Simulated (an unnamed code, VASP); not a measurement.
# Cross-check of C62N between VASP and the unnamed code

Aim: how closely do two programs agree when they are given the same cell, functional and k mesh? The cell is taken from a series of runs on this material, whose earlier steps may have relaxed, scaled, displaced or heated it; both programs get it as it stands.

Main program and level: unnamed code; plane waves, with VASP 6.6.1 beside it; PBE0.

## 1. The starting structure

The cell holds 63 atoms: 62 C and 1 N. Cell: a = 7.143 Å, b = 7.143 Å, c = 7.143 Å, α = 90.0°, β = 90.0°, γ = 90.0°. It derives from C (C (Fd-3m)). Nearest the centre at fractional (0.312, 0.312, 0.312): N63 at 0.89 Å, C5 at 1.92 Å, C6 at 1.92 Å, C4 at 1.93 Å, C47 at 2.09 Å, C25 at 2.10 Å, C40 at 2.10 Å, C17 at 2.62 Å. The cell carries charge −1.

## 2. The unnamed code: single point, PBE0

The unnamed code runs on its default PAW (the set named soft_2) files.

With cell and atoms fixed, the geometry can't cause a difference; cores, projectors, grids and the points listed under the comparison can.

input.yaml

```yaml
crystal:
  lattice:
    - [7.14316351, 0.0, 0.0]
    - [0.0, 7.14316351, 0.0]
    - [0.0, 0.0, 7.14316351]
  atoms:
    - { symbol: C, position: [-0.000914547, -0.001190156, 0.250012404] }
    - { symbol: C, position: [-0.000914474, 0.249166929, -0.000344638] }
    - { symbol: C, position: [0.249442661, -0.001189837, -0.000344487] }
    - { symbol: "N", position: [0.240319553, 0.240045343, 0.240891523] }
    - { symbol: C, position: [0.126728719, 0.126453381, 0.371858137] }
    - { symbol: C, position: [0.12672818, 0.371013122, 0.127298422] }
    - { symbol: C, position: [0.371289418, 0.126452024, 0.127297591] }
    - { symbol: C, position: [0.000149373, -0.000126159, 0.749769608] }
    - { symbol: C, position: [0.001762819, 0.251450471, 0.498921062] }
    - { symbol: C, position: [0.251726114, 0.001487368, 0.498920949] }
    - { symbol: C, position: [0.250842305, 0.250566771, 0.74924232] }
    - { symbol: C, position: [0.125337229, 0.125061713, 0.874507204] }
    - { symbol: C, position: [0.126149172, 0.377770573, 0.624773215] }
    - { symbol: C, position: [0.3780462, 0.12587365, 0.624773104] }
    - { symbol: C, position: [0.375096427, 0.374820785, 0.8753651] }
    - { symbol: C, position: [0.001762719, 0.498075653, 0.252295833] }
    - { symbol: C, position: [0.000149357, 0.748924045, 0.000719306] }
    - { symbol: C, position: [0.251726069, 0.498075393, 0.002332923] }
    - { symbol: C, position: [0.250842393, 0.748396867, 0.251412242] }
    - { symbol: C, position: [0.126149157, 0.62392779, 0.378616137] }
    - { symbol: C, position: [0.125337253, 0.873661768, 0.125907116] }
    - { symbol: C, position: [0.378046133, 0.623927692, 0.126719148] }
    - { symbol: C, position: [0.37509648, 0.874519555, 0.375666259] }
    - { symbol: C, position: [-0.001664353, 0.498693475, 0.752064674] }
    - { symbol: C, position: [-0.001664264, 0.75121922, 0.499539044] }
    - { symbol: C, position: [0.23629517, 0.512581733, 0.513427351] }
    - { symbol: C, position: [0.250101382, 0.750771075, 0.75161657] }
    - { symbol: C, position: [0.125089519, 0.623701252, 0.876736731] }
    - { symbol: C, position: [0.125089611, 0.875891391, 0.624546684] }
    - { symbol: C, position: [0.37355092, 0.623470808, 0.624316347] }
    - { symbol: C, position: [0.375134556, 0.875335993, 0.876181386] }
    - { symbol: C, position: [0.498351241, 0.001487343, 0.252295834] }
    - { symbol: C, position: [0.498351099, 0.25145032, 0.002332817] }
    - { symbol: C, position: [0.749199724, -0.00012619, 0.000719198] }
    - { symbol: C, position: [0.748672359, 0.250566751, 0.251412321] }
    - { symbol: C, position: [0.624203287, 0.12587367, 0.378616014] }
    - { symbol: C, position: [0.624203305, 0.377770462, 0.12671911] }
    - { symbol: C, position: [0.873937352, 0.125061505, 0.125907119] }
    - { symbol: C, position: [0.874794999, 0.374820897, 0.375666364] }
    - { symbol: C, position: [0.498969153, -0.001939986, 0.752064702] }
    - { symbol: C, position: [0.512857421, 0.236019446, 0.513427326] }
    - { symbol: C, position: [0.751494884, -0.001939959, 0.499539087] }
    - { symbol: C, position: [0.751046495, 0.249825753, 0.751616489] }
    - { symbol: C, position: [0.623976881, 0.124813905, 0.876736562] }
    - { symbol: C, position: [0.623746378, 0.37327539, 0.624316344] }
    - { symbol: C, position: [0.876166658, 0.124814086, 0.624546748] }
    - { symbol: C, position: [0.875611629, 0.37485885, 0.876181562] }
    - { symbol: C, position: [0.51285737, 0.512581727, 0.236865003] }
    - { symbol: C, position: [0.498969095, 0.751219169, -0.001094541] }
    - { symbol: C, position: [0.751494769, 0.498693427, -0.001094558] }
    - { symbol: C, position: [0.751046558, 0.750771081, 0.250671137] }
    - { symbol: C, position: [0.623746297, 0.623470784, 0.374120916] }
    - { symbol: C, position: [0.623976988, 0.875890967, 0.125659427] }
    - { symbol: C, position: [0.876166612, 0.623701283, 0.125659576] }
    - { symbol: C, position: [0.875611679, 0.87533611, 0.375704384] }
    - { symbol: C, position: [0.49910173, 0.498826053, 0.749636436] }
    - { symbol: C, position: [0.499101659, 0.748790898, 0.499671564] }
    - { symbol: C, position: [0.749066468, 0.498826091, 0.499671599] }
    - { symbol: C, position: [0.749219715, 0.748944066, 0.749789494] }
    - { symbol: C, position: [0.624698084, 0.624422478, 0.874978331] }
    - { symbol: C, position: [0.624698038, 0.87413288, 0.625267912] }
    - { symbol: C, position: [0.874408445, 0.624422427, 0.625267978] }
    - { symbol: C, position: [0.874753927, 0.874478267, 0.875323806] }
total_charge: -1
basis:
  ecutwfc: 420
  xc_grid: 2
hamiltonian:
  xc: pbe0
kpoints:
  mp_grid: { grid: [1, 1, 1] }
magnetization:
  spin_polarized: true
  initial_magnetization: 2
  spin_locking: { lock_magnetization: hard }
scf:
  occupations: { method: fermi_dirac, width: 0.01 }
  max_iter: 120
  n_extra_bands: 20
  lower_state_search: "off"
output:
  forces: true
checkpoint:
  read: "../ground.run"
  write: "../ground_at_excited.run"
  compress: false
  write_wavefunctions: true
  write_every: 100000
```

On the command line:

```sh
> dft run input.yaml --threads 2 --pin off --max-ram 3768MiB --backend cpu --events-out ev --progress --plain --runs-dir out
```

The program printed:

```text
Warning: the atoms were moved onto the symmetric positions of the space group found under crystal.symmetry.tolerance 1.0e-5 (fractional; no operation is sought that the atoms, as they stand in a round, miss by more than twice it, and no atom is moved by as much as it), and the run uses the moved positions. Before a round's move an operation carried an atom to 2.09e-5 Å from where it should land, the largest such dist [...]
[...]
Free energy (F): -15916.175190 eV
Frozen-core exchange: fock
Harris-Foulkes:  -15916.175190 eV  (|F-HF|=2.84e-10)
Internal energy: -15916.175190 eV  (E = F + TS)
E sigma→0 (E₀):  -15916.175190 eV
Fermi energy:    15.177724 (↑ 15.851465, ↓ 15.177630) eV
--- Per-component energies (eV) ---
  E_band       = 546.844052
  E_kinetic    = 5874.790157
  E_local      = -4185.553040  (includes V_loc(G=0)·N_el)
  E_nonlocal   = 1666.479761
  E_hartree    = 966.349440
  E_xc         = -2396.437741
  E_vxc        = -2972.950967  (∫ρ·V_xc dr)
  E_exx        = -688.229984  (= α·E_x^exact, valence–valence)
  E_paw        = -6287.582787  (= ΣΔE_a)
  E_vpaw       = -392.161835  (= ΣTr[D̂ρ^β])
  E_aug_tail   = 0.000652  (compensation charges beyond the density's cutoff)
  E_ewald      = -10864.904116
  E_core_change = -1.087532  (= ΣΔE_core)
  E_smearing   = -0.000000  (= −TS)
  E_closure    = 0.000000  (closes the sum)
  E_deformation_potential = -21.107691  (in the stress; not in F)
  Σ components = -15916.175190   (vs F -15916.175190, Δ=0.00e0)
--- Forces (eV/Å), atoms counted from 1 ---
  atom   1  C      0.12470695     0.12470695     0.32962763
  atom   2  C      0.12470695     0.32962763     0.12470695
  atom   3  C      0.32962763     0.12470695     0.12470695
  atom   4  N     -0.33740194    -0.33740194    -0.33740194
  atom   5  C     -0.15520761    -0.15520761    -0.59338103
  atom   6  C     -0.15520761    -0.59338103    -0.15520761
  atom   7  C     -0.59338103    -0.15520761    -0.15520761
  atom   8  C      0.08250337     0.08250337     0.03155570
  atom   9  C      0.09882381     0.05044509    -0.00017831
  atom  10  C      0.05044509     0.09882381    -0.00017831
  atom  11  C      0.05143886     0.05143886     0.05891006
  atom  12  C     -0.08316926    -0.08316926     0.00110704
  atom  13  C     -0.18390027    -0.51896720     0.04919892
  atom  14  C     -0.51896720    -0.18390027     0.04919892
  atom  15  C     -0.04802035    -0.04802035     0.03067480
  atom  16  C      0.09882381    -0.00017831     0.05044509
  atom  17  C      0.08250337     0.03155570     0.08250337
  atom  18  C      0.05044509    -0.00017831     0.09882381
  atom  19  C      0.05143886     0.05891006     0.05143886
  atom  20  C     -0.18390027     0.04919892    -0.51896720
  atom  21  C     -0.08316926     0.00110704    -0.08316926
  atom  22  C     -0.51896720     0.04919892    -0.18390027
  atom  23  C     -0.04802035     0.03067480    -0.04802035
  atom  24  C      0.17323557     0.22936664     0.01189457
[...]
atom  56  C      0.07813688     0.07813688    -0.14834011
  atom  57  C      0.07813688    -0.14834011     0.07813688
  atom  58  C     -0.14834011     0.07813688     0.07813688
  atom  59  C      0.12101097     0.12101097     0.12101097
  atom  60  C     -0.03769408    -0.03769408    -0.14255563
  atom  61  C     -0.03769408    -0.14255563    -0.03769408
  atom  62  C     -0.14255563    -0.03769408    -0.03769408
  atom  63  C     -0.03521207    -0.03521207    -0.03521207
  max |Σ_I F_I| component: 2.98e-5 eV/Å
--- Band table (eV) ---
  k-point 0 ↑: bands = ["-11.7014", "-9.9300", "-9.2500", "-9.2500", "-9.1475", "-9.1475", "-8.8283", "-7.7716", "-6.9359", "-6.9359", "-6.9131", "-6.9131", "-6.8201", "-6.8201", "-6.8189", "-6.7055", "-6.6510", "-6.6510", "-6.1223", "-5.6723", "-5.4112", "-5.4112", "-4.8536", "-2.7143", "-2.7143", "-2.7024", "-2.6516", "-2.5376", "-2.2390", "-2.2390", "-2.1267", "-2.1267", "-2.0513", "-1.7925", "-1.5454", "-1.5454", [...]
  k-point 0 ↓: bands = ["-11.6697", "-9.9138", "-9.2230", "-9.2230", "-9.0895", "-9.0895", "-8.7785", "-7.7517", "-6.9122", "-6.9122", "-6.8586", "-6.8586", "-6.7854", "-6.7606", "-6.7606", "-6.6921", "-6.6032", "-6.6032", "-6.0686", "-5.6502", "-5.3383", "-5.3383", "-4.6572", "-2.6930", "-2.6930", "-2.6753", "-2.6288", "-2.4515", "-2.2180", "-2.2180", "-2.0772", "-2.0772", "-2.0209", "-1.7460", "-1.5325", "-1.5325", [...]
  guard bands above this table: 14 of the run's 148 bands. The solve was not asked for them (output.publish_guard_bands: true or output.eigenvalues: true publishes all)
```

Wall time 99 s (2 threads of Arm Neoverse V1, shared host); peak memory 0.97 GiB.

## 3. VASP: single point, PBE0

The same cell, functional, mesh and smearing now go to VASP, with its own data sets.

Lines of VASP's logs that name or quote its potential files are left out.

The run reads the wave functions of an earlier VASP run, which isn't shown here.

INCAR

```
SYSTEM = C62N
PREC = Accurate
ENCUT = 520
EDIFF = 1E-06
NELM = 100
ISMEAR = -1
SIGMA = 0.01
LREAL = Auto
ALGO = Normal
LHFCALC = .TRUE.
AEXX = 0.25
GGA = PE
LASPH = .TRUE.
NELECT = 254
NBANDS = 171
ISPIN = 2
MAGMOM = 0 0 0 -0 -0 -0 0 0.01 0.01 0.01 -0 -0.01 -0.01 -0 0.01 0 0.01 0.01 -0.01 -0 -0.01 -0 0.02 0.02 0.26 0.02 -0 -0 -0.01 0.01 0.01 0.01 0 0.01 -0.01 -0.01 -0 -0 0.02 0.26 0.02 0.02 -0 -0.01 -0 0.01 0.26 0.02 0.02 0.02 -0.01 -0 -0 0.01 0.01 0.01 0.01 0 -0 -0 -0 0 0
PRECFOCK = Fast
LORBIT = 11
LWAVE = .FALSE.
LCHARG = .FALSE.
ISIF = 2
NUPDOWN = 2
```

POSCAR

```
C62N
1.0
    7.1431635103      0.0000000000      0.0000000000
    0.0000000000      7.1431635103      0.0000000000
    0.0000000000      0.0000000000      7.1431635103
C N
62 1
Direct
    0.9990854534      0.9988098438      0.2500124042
    0.9990855259      0.2491669292      0.9996553620
    0.2494426612      0.9988101631      0.9996555131
    0.1267287194      0.1264533814      0.3718581370
    0.1267281797      0.3710131217      0.1272984223
    0.3712894176      0.1264520236      0.1272975909
    0.0001493735      0.9998738407      0.7497696077
    0.0017628193      0.2514504708      0.4989210622
    0.2517261136      0.0014873679      0.4989209486
    0.2508423051      0.2505667711      0.7492423197
    0.1253372293      0.1250617130      0.8745072035
    0.1261491720      0.3777705725      0.6247732149
    0.3780462003      0.1258736504      0.6247731044
    0.3750964267      0.3748207854      0.8753650999
    0.0017627191      0.4980756528      0.2522958330
    0.0001493572      0.7489240454      0.0007193061
    0.2517260689      0.4980753926      0.0023329227
    0.2508423934      0.7483968666      0.2514122423
    0.1261491569      0.6239277902      0.3786161368
    0.1253372528      0.8736617684      0.1259071160
    0.3780461329      0.6239276919      0.1267191484
    0.3750964797      0.8745195552      0.3756662587
    0.9983356467      0.4986934749      0.7520646739
    0.9983357358      0.7512192200      0.4995390444
    0.2362951703      0.5125817326      0.5134273506
    0.2501013819      0.7507710751      0.7516165699
    0.1250895189      0.6237012518      0.8767367315
    0.1250896110      0.8758913914      0.6245466839
    0.3735509196      0.6234708075      0.6243163466
    0.3751345557      0.8753359929      0.8761813861
    0.4983512412      0.0014873428      0.2522958342
    0.4983510985      0.2514503202      0.0023328174
    0.7491997236      0.9998738099      0.0007191983
    0.7486723588      0.2505667506      0.2514123206
    0.6242032874      0.1258736699      0.3786160136
    0.6242033052      0.3777704618      0.1267191099
    0.8739373519      0.1250615050      0.1259071189
    0.8747949987      0.3748208973      0.3756663642
    0.4989691530      0.9980600141      0.7520647022
    0.5128574212      0.2360194458      0.5134273259
    0.7514948837      0.9980600413      0.4995390874
    0.7510464946      0.2498257531      0.7516164893
    0.6239768807      0.1248139048      0.8767365616
    0.6237463783      0.3732753902      0.6243163436
    0.8761666576      0.1248140862      0.6245467481
    0.8756116294      0.3748588495      0.8761815621
    0.5128573696      0.5125817274      0.2368650029
    0.4989690945      0.7512191689      0.9989054586
    0.7514947689      0.4986934270      0.9989054420
    0.7510465577      0.7507710811      0.2506711371
    0.6237462968      0.6234707844      0.3741209165
    0.6239769882      0.8758909673      0.1256594272
    0.8761666121      0.6237012830      0.1256595757
    0.8756116787      0.8753361104      0.3757043844
    0.4991017301      0.4988260529      0.7496364363
    0.4991016591      0.7487908984      0.4996715637
    0.7490664681      0.4988260912      0.4996715994
    0.7492197145      0.7489440665      0.7497894938
    0.6246980838      0.6244224776      0.8749783311
    0.6246980379      0.8741328803      0.6252679118
    0.8744084445      0.6244224272      0.6252679785
    0.8747539268      0.8744782668      0.8753238055
    0.2403195533      0.2400453433      0.2408915227
```

KPOINTS

```
Automatic mesh
0
Gamma
1 1 1
0 0 0
```

Potentials, in the order of the species: C and N (PBE family, release 64).

On the command line:

```sh
> export OMP_NUM_THREADS=3
> mpirun -np 1 vasp_gam
```

The program printed:

```text
[banner, memory and clock lines left out]
running    1 mpi-ranks, on    1 nodes
[...]
Offloading initialized ...    1 GPUs detected
[...]
LDA part: xc-table for (Slater+PW92), standard interpolation
 found WAVECAR, reading the header
 POSCAR, INCAR and KPOINTS ok, starting setup
[...]
reading WAVECAR
 the WAVECAR file was read successfully
 initial charge from wavefunction
 entering main loop
       N       E                     dE             d eps       ncg     rms          rms(c)
DAV:   1    -0.677807670701E+03   -0.67781E+03   -0.83430E+00   736   0.773E+00    0.409E+00
DAV:   2    -0.677851279507E+03   -0.43609E-01   -0.18169E-01   784   0.100E+00    0.249E+00
DAV:   3    -0.677834531190E+03    0.16748E-01   -0.20245E-02   816   0.347E-01    0.136E+00
DAV:   4    -0.677829674875E+03    0.48563E-02   -0.62263E-03   816   0.196E-01    0.721E-01
[...]
DAV:   9    -0.677827833532E+03    0.90857E-05   -0.47046E-06   744   0.658E-03    0.344E-02
DAV:  10    -0.677827831285E+03    0.22479E-05   -0.14643E-06   488   0.378E-03    0.189E-02
DAV:  11    -0.677827830980E+03    0.30424E-06   -0.47087E-07   424   0.230E-03
   1 F= -.67782783E+03 E0= -.67782783E+03  d E =-.716256E-15  mag=     2.0000
```

Hardware: 1 × NVIDIA H100 80GB HBM3 (shared with other runs) with 1 MPI rank × 3 threads of AMD EPYC 7R13 (Zen 3), shared host.

OUTCAR, selected parts (step 3):

```text
  FREE ENERGIE OF THE ION-ELECTRON SYSTEM (eV)
  ---------------------------------------------------
  free  energy   TOTEN  =      -677.8278309803 eV

  energy  without entropy=     -677.8278309803  energy(sigma->0) =     -677.82783098

 magnetization (x)
# of ion       s       p       d       tot
------------------------------------------
    1        0.000   0.004   0.000   0.004
    2        0.000   0.004   0.000   0.004
    3        0.000   0.004   0.000   0.004
    4       -0.000  -0.000   0.000  -0.000
    5       -0.000  -0.000   0.000  -0.000
    6       -0.000  -0.000   0.000  -0.000
    7        0.000   0.002   0.000   0.002
    8        0.001   0.007   0.000   0.008
    9        0.001   0.007   0.000   0.008
   10        0.001   0.011   0.000   0.012
   11       -0.000  -0.002   0.000  -0.002
   12       -0.003  -0.009   0.000  -0.012
   13       -0.003  -0.009   0.000  -0.012
[...]
--------------------------------------------------
tot          0.125   1.170   0.000   1.295

[... 1 further part left out ...]
```

The run ends at a pressure of -0.57 GPa, with forces up to 1.1 eV/Å.

## 4. Comparison

Known differences besides the potentials themselves: exact exchange at q = 0 is treated differently, which shows on coarse meshes; VASP keeps PBE cores, the unnamed code makes them for the functional; the cutoff is 420 eV in the unnamed code and 520 eV in VASP (PREC = Accurate, projectors in real space); VASP takes a coarser grid for exact exchange (PRECFOCK = Fast); site moments are counted in spheres of each program's own size. Total energies have different zeros and are not compared.

Both answers:

```tsv
quantity	unnamed code	VASP	difference
total moment, fixed by the input (μB)	2.00	2.00	0.00
moment on C25 (μB)	0.26	0.35	-0.09
moment on C40 (μB)	0.26	0.35	-0.09
moment on C47 (μB)	0.26	0.35	-0.09
```

Forces on 7 of the 63 atoms, those with the largest forces and the largest differences (eV/Å; atoms numbered as in POSCAR):

```tsv
atom	unnamed code x, y, z	VASP x, y, z
C4	-0.155, -0.155, -0.593	-0.158, -0.158, -0.561
C5	-0.155, -0.593, -0.155	-0.158, -0.561, -0.158
C6	-0.593, -0.155, -0.155	-0.561, -0.158, -0.158
C25	1.097, -0.087, -0.087	1.093, -0.098, -0.098
C40	-0.087, 1.097, -0.087	-0.098, 1.093, -0.098
C47	-0.087, -0.087, 1.097	-0.098, -0.098, 1.093
N63	-0.337, -0.337, -0.337	-0.321, -0.321, -0.321
```

The forces differ by 7.0 meV/Å r.m.s., which is 3.1 % of the r.m.s. force of 0.230 eV/Å (both taken over all components). The cell carries a charge of -1 e against a uniform background, so its pressure also hangs on how the neutralising background is counted, and in a defect's cell a gap may be the spacing between its levels.

## 5. Summary of results

* r.m.s. force difference (single point, PBE0): 3.1 % of the r.m.s. force

The r.m.s. force difference is 3.1 % of the r.m.s. force (single point, PBE0), at about the 3 % picked in this series as the mark of a large difference. How closely two codes agree says nothing of how well the functional describes the real material.

[Lines on the potential files, build, host, timing and source positions are cut from VASP's logs without a mark.]

[Logs are printed without paths, hosts, clocks, repeated set-up lines and the standing remarks that a program may print on its own settings, such as how far it seeks lower states.]

[Hosts, paths, dates, database ids (printed as entryN), source tags and the programs' standing remarks are cut or masked in the printed files.]

[VASP runs that did not converge can be left out without a line of their own.]
